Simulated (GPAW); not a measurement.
# CsPbF3 (Pm-3m) in GPAW: convergence with smearing width (eV)

Aim: find how far smearing width (eV) must go before the results for CsPbF3 settle, at PBEsol. This setting moves, with any that are tied to it; all else stays.

Everything below comes from runs of GPAW 26.7.0. Logs are shortened: lines on timing, memory, paths and dates and some standing lists are left out, and cuts for length are marked. The log counts tension as positive stress, the text compression.

## 1. Starting point

The structure is cubic, space group Pm-3m (No. 221). The conventional cell has a = 4.775 Å, b = 4.775 Å, c = 4.775 Å, α = 90.00°, β = 90.00°, γ = 90.00°. Pb (site symmetry m-3m) is surrounded by 6 F at 2.39 Å. Around Cs (site symmetry m-3m) lie 12 F at 3.38 Å. F (site symmetry 4/mmm) has 2 Pb at 2.39 Å as nearest neighbours.

## 2. With smearing width (eV) 0.5

Contents of run.py:

```python
from ase.dft.bandgap import bandgap
from ase.io import read, write
from ase.units import GPa
from gpaw import GPAW, PW, setup_paths

setup_paths.insert(0, '.')

atoms = read('POSCAR')

calc = GPAW(mode=PW(800),
            xc='PBEsol',
            kpts={'size': (4, 4, 4), 'gamma': True},
            occupations={'name': 'methfessel-paxton', 'order': 0, 'width': 0.5},
            nbands=37,
            convergence={'density': 1e-05, 'energy': 1e-05},
            maxiter=100,
            txt='gpaw.txt')
atoms.calc = calc
energy = atoms.get_potential_energy()
forces = atoms.get_forces()
stress = atoms.get_stress()
calc.write('gs.gpw')
write('result.traj', atoms)
print(f'Energy: {energy:.6f} eV')
print('Forces (eV/A):')
print(forces.round(4))
print('Stress (GPa):', (stress / GPa).round(3))
print('Fermi level:', round(calc.get_fermi_level(), 4), 'eV')
print(f'Gap: {bandgap(calc)[0]:.4f} eV, direct: {bandgap(calc, direct=True)[0]:.4f} eV')
```

Contents of POSCAR:

```
CsPbF3
1.0
    4.7748000000      0.0000000000      0.0000000000
    0.0000000000      4.7748000000      0.0000000000
    0.0000000000      0.0000000000      4.7748000000
Pb Cs F
1 1 3
Direct
    0.0000000000      0.0000000000      0.0000000000
    0.5000000000      0.5000000000      0.5000000000
    0.0000000000      0.0000000000      0.5000000000
    0.0000000000      0.5000000000      0.0000000000
    0.5000000000      0.0000000000      0.0000000000
```

Potentials or basis: PAW data sets generated in the run's folder for this functional, pw.

Command:

```
gpaw-setup -f PBEsol Cs F Pb
OMP_NUM_THREADS=1 python run.py
```

gpaw.txt:

```text
__  _  _
 | _ |_)|_||  |
 |__||  | ||/\| - 26.7.0

Input parameters:
  mode=PW(ecut=800.0),
  convergence={'density': 1e-05, 'energy': 1e-05},
  kpts=MonkhorstPack(size=(4, 4, 4), gamma=True),
  maxiter=100,
  nbands=37,
  occupations=Occupations(name='methfessel-paxton', order=0, width=0.5),
  xc=XC(name='PBEsol')

Diagonalizing LCAO Hamiltonian
Converting LCAO to pw mode
    .-----------.
   /|           |
  / |           |
 *  |           |
 |  |           |
 |  |    Cs     |
 F  .-----------.
 | F           /
 |/           /
 Pb----F-----*

Atoms  # Å, Bohr magnetons
|   | symbol |        x |        y |        z |    initial magnetic moments |
|---|--------|----------|----------|----------|-----------------------------|
| 0 |     Pb | 0.000000 | 0.000000 | 0.000000 | ( 0.0000,  0.0000,  0.0000) |
| 1 |     Cs | 2.387400 | 2.387400 | 2.387400 | ( 0.0000,  0.0000,  0.0000) |
| 2 |      F | 0.000000 | 0.000000 | 2.387400 | ( 0.0000,  0.0000,  0.0000) |
| 3 |      F | 0.000000 | 2.387400 | 0.000000 | ( 0.0000,  0.0000,  0.0000) |
| 4 |      F | 2.387400 | 0.000000 | 0.000000 | ( 0.0000,  0.0000,  0.0000) |

Unit cell  # Å
| periodic |        x |        y |        z |  lengths |    angles |
|----------|----------|----------|----------|----------|-----------|
|      yes | 4.774800 | 0.000000 | 0.000000 | 4.774800 | 90.000000 |
|      yes | 0.000000 | 4.774800 | 0.000000 | 4.774800 | 90.000000 |
|      yes | 0.000000 | 0.000000 | 4.774800 | 4.774800 | 90.000000 |

Number of symmetries: 48
Symmetry operations  # r_c * U_cc + t_c -> r_c
|    | kind |            matrix            |
|----|------|------------------------------|
|  0 |  E   |  1, 0, 0,  0, 1, 0,  0, 0, 1 |
|  1 |  σ   |  1, 0, 0,  0, 1, 0,  0, 0,-1 |
|  2 |  σ   |  1, 0, 0,  0, 0, 1,  0, 1, 0 |
|  3 |  C4  |  1, 0, 0,  0, 0, 1,  0,-1, 0 |
|  4 |  C4  |  1, 0, 0,  0, 0,-1,  0, 1, 0 |
|  5 |  σ   |  1, 0, 0,  0, 0,-1,  0,-1, 0 |
|  6 |  σ   |  1, 0, 0,  0,-1, 0,  0, 0, 1 |
|  7 |  C2  |  1, 0, 0,  0,-1, 0,  0, 0,-1 |
|  8 |  σ   |  0, 1, 0,  1, 0, 0,  0, 0, 1 |
|  9 |  C2  |  0, 1, 0,  1, 0, 0,  0, 0,-1 |
| 10 |  C3  |  0, 1, 0,  0, 0, 1,  1, 0, 0 |
| 11 |  S6  |  0, 1, 0,  0, 0, 1, -1, 0, 0 |
| 12 |  S6  |  0, 1, 0,  0, 0,-1,  1, 0, 0 |
| 13 |  C3  |  0, 1, 0,  0, 0,-1, -1, 0, 0 |
| 14 |  C4  |  0, 1, 0, -1, 0, 0,  0, 0, 1 |
| 15 |  S4  |  0, 1, 0, -1, 0, 0,  0, 0,-1 |
| 16 |  C3  |  0, 0, 1,  1, 0, 0,  0, 1, 0 |
| 17 |  S6  |  0, 0, 1,  1, 0, 0,  0,-1, 0 |
| 18 |  σ   |  0, 0, 1,  0, 1, 0,  1, 0, 0 |
| 19 |  C4  |  0, 0, 1,  0, 1, 0, -1, 0, 0 |
| 20 |  C2  |  0, 0, 1,  0,-1, 0,  1, 0, 0 |
| 21 |  S4  |  0, 0, 1,  0,-1, 0, -1, 0, 0 |
| 22 |  S6  |  0, 0, 1, -1, 0, 0,  0, 1, 0 |
| 23 |  C3  |  0, 0, 1, -1, 0, 0,  0,-1, 0 |
| 24 |  S6  |  0, 0,-1,  1, 0, 0,  0, 1, 0 |
| 25 |  C3  |  0, 0,-1,  1, 0, 0,  0,-1, 0 |
| 26 |  C4  |  0, 0,-1,  0, 1, 0,  1, 0, 0 |
| 27 |  σ   |  0, 0,-1,  0, 1, 0, -1, 0, 0 |
| 28 |  S4  |  0, 0,-1,  0,-1, 0,  1, 0, 0 |
| 29 |  C2  |  0, 0,-1,  0,-1, 0, -1, 0, 0 |
| 30 |  C3  |  0, 0,-1, -1, 0, 0,  0, 1, 0 |
| 31 |  S6  |  0, 0,-1, -1, 0, 0,  0,-1, 0 |
| 32 |  C4  |  0,-1, 0,  1, 0, 0,  0, 0, 1 |
| 33 |  S4  |  0,-1, 0,  1, 0, 0,  0, 0,-1 |
| 34 |  S6  |  0,-1, 0,  0, 0, 1,  1, 0, 0 |
| 35 |  C3  |  0,-1, 0,  0, 0, 1, -1, 0, 0 |
| 36 |  C3  |  0,-1, 0,  0, 0,-1,  1, 0, 0 |
| 37 |  S6  |  0,-1, 0,  0, 0,-1, -1, 0, 0 |
| 38 |  σ   |  0,-1, 0, -1, 0, 0,  0, 0, 1 |
| 39 |  C2  |  0,-1, 0, -1, 0, 0,  0, 0,-1 |
| 40 |  σ   | -1, 0, 0,  0, 1, 0,  0, 0, 1 |
| 41 |  C2  | -1, 0, 0,  0, 1, 0,  0, 0,-1 |
| 42 |  C2  | -1, 0, 0,  0, 0, 1,  0, 1, 0 |
| 43 |  S4  | -1, 0, 0,  0, 0, 1,  0,-1, 0 |
| 44 |  S4  | -1, 0, 0,  0, 0,-1,  0, 1, 0 |
| 45 |  C2  | -1, 0, 0,  0, 0,-1,  0,-1, 0 |
[... 87 lines left out ...]
    | kind |    occ | energy [eV] | rcut [Å] |
    |------|--------|-------------|----------|
    |   5s |  2.000 |     -26.762 |    1.164 |
    |   6s |  1.000 |      -2.083 |    1.164 |
    |   5p |  6.000 |     -13.550 |    1.058 |
    |    p |        |      13.661 |    1.058 |
    |    d |        |       0.000 |    1.058 |

    Using partial waves for Cs as LCAO basis

  F:
    name:    Fluorine
    Z:       9.0
    valence: 7
    core:    2
    charge:  0.0  # [|e|]
    compensation charges:
      type: gauss
      rc: 0.20  # [Å]
      lmax: 2
    cutoffs:
      filter: 1.14  # [Å]
      core: 0.74  # [Å]
    projectors
    | kind |    occ | energy [eV] | rcut [Å] |
    |------|--------|-------------|----------|
    |   2s |  2.000 |     -29.719 |    0.635 |
    |   2p |  5.000 |     -11.050 |    0.635 |
    |    s |        |      -2.507 |    0.635 |
    |    p |        |      16.162 |    0.635 |
    |    d |        |       0.000 |    0.635 |

    Using partial waves for F as LCAO basis

Reference energy: -786956.103148  # eV

eigensolver:
  PPCG
  Converge bands: occupied
  niter=2

density mixing:
  MSR1-Mixer
  Pratt-step length: 0.05
  Maximum mixing coefficient: 0.75
  Old densities: 10
  SVD Regularization: 0.005
  Good broyden scale: 1.0
  Trust region scale: 1.0
  Backstep threshold: 4.0
  History deletion threshold: 6.0
  Fourier metric: weight=20.0, sigma=0.015

occupation numbers:
  Methfessel-Paxton:
    width: 0.5000  # eV
    order: 0

poisson solver:
  ecut: 6400.0  # eV

xc functional:
  name: PBEsol with 2 nearest neighbor stencil

convergence criteria:
[... 6 lines left out ...]
|iter     | |      energy | eigst |  dens |
|---------|-|-------------|-------|-------|
|iter:   1| |  -25.142455 | +0.06 |       |
|iter:   2| |  -24.684826 | -1.59 | -1.15 |
|iter:   3| |  -23.345375 | -0.73 | -1.21 |
|iter:   4| |  -23.313120 | -2.78 | -1.61 |
|iter:   5| |  -23.310440 | -3.30 | -1.84 |
|iter:   6| |  -23.310853 | -4.36 | -2.69 |
|iter:   7| |  -23.310967 | -5.76 | -3.10 |
|iter:   8| |  -23.310974c| -6.75 | -3.80 |
|iter:   9| |  -23.310974c| -8.18c| -4.69 |
|iter:  10| |  -23.310975c| -8.15c| -5.14c|

Converged in 10 steps
Energy contributions relative to reference atoms: (reference = -786956.103148)

Energy contributions:
  Kinetic:          39.039313
  Coulomb:         -38.371845
  Zero:              0.052894
  External:          0.000000
  Xc:              -24.031316
  Entropy:          -0.000042
  Spinorbit:         0.000000
  ----------------------------
  Free energy:     -23.310996
  Extrapolated:    -23.310975

dipole moment: (-48.750038, -48.750038, -48.750038)  # |e|*Ang

Fermi level: 5.547
Eigenvalues  # (at kpt = [0.000, 0.000, 0.000])
| band index |      eig [eV] | occ [0-2] |
|------------|---------------|-----------|
|          0 |       -18.427 |     2.000 |
|        ... |               |           |
|         14 |        -1.220 |     2.000 |
|         15 |        -1.220 |     2.000 |
|         16 |         0.422 |     2.000 |
|         17 |         0.422 |     2.000 |
|         18 |         0.422 |     2.000 |
|         19 |         0.564 |     2.000 |
[... 8 lines left out ...]
|         28 |        10.989 |     0.000 |
|         29 |        10.989 |     0.000 |
|        ... |               |           |
|         36 |        18.509 |     0.000 |

Gap: 2.427 eV
Transition (v -> c):
  (s=0, k=9, n=21, [0.50, 0.50, 0.50]) -> (s=0, k=9, n=22, [0.50, 0.50, 0.50])
No difference between direct/indirect transitions

Forces  # eV/Ang
|        x |       y |       z |
|----------|---------|---------|
| -0.00000 | 0.00000 | 0.00000 |  # Pb   0
| -0.00000 | 0.00000 | 0.00000 |  # Cs   1
|  0.00000 | 0.00000 | 0.00000 |  # F    2
|  0.00000 | 0.00000 | 0.00000 |  # F    3
|  0.00000 | 0.00000 | 0.00000 |  # F    4

Stress tensor  # eV/Ang^3
|         x |         y |         z |
|-----------|-----------|-----------|
| -0.000994 |  0.000000 |  0.000000 |
|  0.000000 | -0.000994 |  0.000000 |
|  0.000000 |  0.000000 | -0.000994 |

# Writing to gs.gpw (mode='')
```

Run time: 26 s. Hardware: 1 thread of Intel Xeon Platinum 8488C (Sapphire Rapids), shared host; peak memory 0.24 GiB.

What came out:

```yaml
Free_energy: -23.3110 eV
Pressure: 0.2 GPa
Band_gap_on_the_k_mesh: 2.43 eV, direct
```

## 3. With smearing width (eV) 0.3

Changes to run.py since step 2:

```diff
@@ -12,3 +12,3 @@
             kpts={'size': (4, 4, 4), 'gamma': True},
-            occupations={'name': 'methfessel-paxton', 'order': 0, 'width': 0.5},
+            occupations={'name': 'methfessel-paxton', 'order': 0, 'width': 0.3},
             nbands=37,
```

POSCAR is that of step 2.

Potentials or basis: PAW data sets generated in the run's folder for this functional, pw.

Command:

```
gpaw-setup -f PBEsol Cs F Pb
OMP_NUM_THREADS=1 python run.py
```

Wall time 27 s (1 thread of Intel Xeon Platinum 8488C (Sapphire Rapids), shared host); peak memory 0.24 GiB.

What came out:

```yaml
Free_energy: -23.3110 eV
Pressure: 0.2 GPa
Band_gap_on_the_k_mesh: 2.43 eV, direct
```

## 4. With smearing width (eV) 0.2

Changes to run.py since step 3:

```diff
@@ -12,3 +12,3 @@
             kpts={'size': (4, 4, 4), 'gamma': True},
-            occupations={'name': 'methfessel-paxton', 'order': 0, 'width': 0.3},
+            occupations={'name': 'methfessel-paxton', 'order': 0, 'width': 0.2},
             nbands=37,
```

POSCAR is that of step 3.

Command:

```
gpaw-setup -f PBEsol Cs F Pb
OMP_NUM_THREADS=1 python run.py
```

Wall time 26 s (1 thread of Intel Xeon Platinum 8488C (Sapphire Rapids), shared host); peak memory 0.24 GiB.

It converged, with:

* Free energy: -23.3110 eV
* Pressure: 0.2 GPa
* Band gap on the k mesh: 2.43 eV, direct

## 5. With smearing width (eV) 0.15

Changes to run.py since step 4:

```diff
@@ -12,3 +12,3 @@
             kpts={'size': (4, 4, 4), 'gamma': True},
-            occupations={'name': 'methfessel-paxton', 'order': 0, 'width': 0.2},
+            occupations={'name': 'methfessel-paxton', 'order': 0, 'width': 0.15},
             nbands=37,
```

POSCAR is that of step 4.

Command:

```
gpaw-setup -f PBEsol Cs F Pb
OMP_NUM_THREADS=1 python run.py
```

It took 26 s on 1 thread of Intel Xeon Platinum 8488C (Sapphire Rapids), shared host; peak memory 0.24 GiB.

Results (log left out):

```yaml
Free_energy: -23.3110 eV
Pressure: 0.2 GPa
Band_gap_on_the_k_mesh: 2.43 eV, direct
```

## 6. With smearing width (eV) 0.1

Changes to run.py since step 5:

```diff
@@ -12,3 +12,3 @@
             kpts={'size': (4, 4, 4), 'gamma': True},
-            occupations={'name': 'methfessel-paxton', 'order': 0, 'width': 0.15},
+            occupations={'name': 'methfessel-paxton', 'order': 0, 'width': 0.1},
             nbands=37,
```

POSCAR is that of step 5.

Potentials or basis: PAW data sets generated in the run's folder for this functional, pw.

Command:

```
gpaw-setup -f PBEsol Cs F Pb
OMP_NUM_THREADS=1 python run.py
```

Wall time 26 s (1 thread of Intel Xeon Platinum 8488C (Sapphire Rapids), shared host); peak memory 0.24 GiB.

The run converged. Its results:

```
Free energy            : -23.3110 eV
Pressure               : 0.2 GPa
Band gap on the k mesh : 2.43 eV, direct
```

## 7. With smearing width (eV) 0.05

Changes to run.py since step 6:

```diff
@@ -12,3 +12,3 @@
             kpts={'size': (4, 4, 4), 'gamma': True},
-            occupations={'name': 'methfessel-paxton', 'order': 0, 'width': 0.1},
+            occupations={'name': 'methfessel-paxton', 'order': 0, 'width': 0.05},
             nbands=37,
```

POSCAR is that of step 6.

Command:

```
gpaw-setup -f PBEsol Cs F Pb
OMP_NUM_THREADS=1 python run.py
```

Wall time 26 s (1 thread of Intel Xeon Platinum 8488C (Sapphire Rapids), shared host); peak memory 0.24 GiB.

The run converged. Its results:

* Free energy: -23.3110 eV
* Pressure: 0.2 GPa
* Band gap on the k mesh: 2.43 eV, direct

## 8. With smearing width (eV) 0.025

Changes to run.py since step 7:

```diff
@@ -12,3 +12,3 @@
             kpts={'size': (4, 4, 4), 'gamma': True},
-            occupations={'name': 'methfessel-paxton', 'order': 0, 'width': 0.05},
+            occupations={'name': 'methfessel-paxton', 'order': 0, 'width': 0.025},
             nbands=37,
```

POSCAR is that of step 7.

Command:

```
gpaw-setup -f PBEsol Cs F Pb
OMP_NUM_THREADS=1 python run.py
```

It took 26 s on 1 thread of Intel Xeon Platinum 8488C (Sapphire Rapids), shared host; peak memory 0.24 GiB.

It converged, with:

- Free energy: -23.3110 eV
- Pressure: 0.2 GPa
- Band gap on the k mesh: 2.43 eV, direct

## 9. With smearing width (eV) 0.01

Changes to run.py since step 8:

```diff
@@ -12,3 +12,3 @@
             kpts={'size': (4, 4, 4), 'gamma': True},
-            occupations={'name': 'methfessel-paxton', 'order': 0, 'width': 0.025},
+            occupations={'name': 'methfessel-paxton', 'order': 0, 'width': 0.01},
             nbands=37,
```

POSCAR is that of step 8.

Potentials or basis: PAW data sets generated in the run's folder for this functional, pw.

Command:

```
gpaw-setup -f PBEsol Cs F Pb
OMP_NUM_THREADS=1 python run.py
```

Run time: 26 s. Hardware: 1 thread of Intel Xeon Platinum 8488C (Sapphire Rapids), shared host; peak memory 0.24 GiB.

Results (log left out):

```yaml
Free_energy: -23.3110 eV
Pressure: 0.2 GPa
Band_gap_on_the_k_mesh: 2.43 eV, direct
```

## 10. The series at a glance

```csv
smearing width (eV),"energy less the tightest run, at zero smearing (meV/atom)",SCF cycles,CPU time (s),peak memory (GiB)
0.5,0.00,10,26,0.24
0.3,0.00,10,27,0.24
0.2,0.00,10,26,0.24
0.15,0.00,10,26,0.24
0.1,0.00,10,26,0.24
0.05,0.00,10,26,0.24
0.025,0.00,10,26,0.24
0.01,0.00,10,26,0.24
```

Against the tightest run, the energy stays within 1 meV/atom from 0.5 on. The tightest run that finished is the yardstick and may itself not be fully converged.

Caveats: spin-orbit coupling is left out, which as a rule narrows the gap of such compounds by several tenths of an eV.
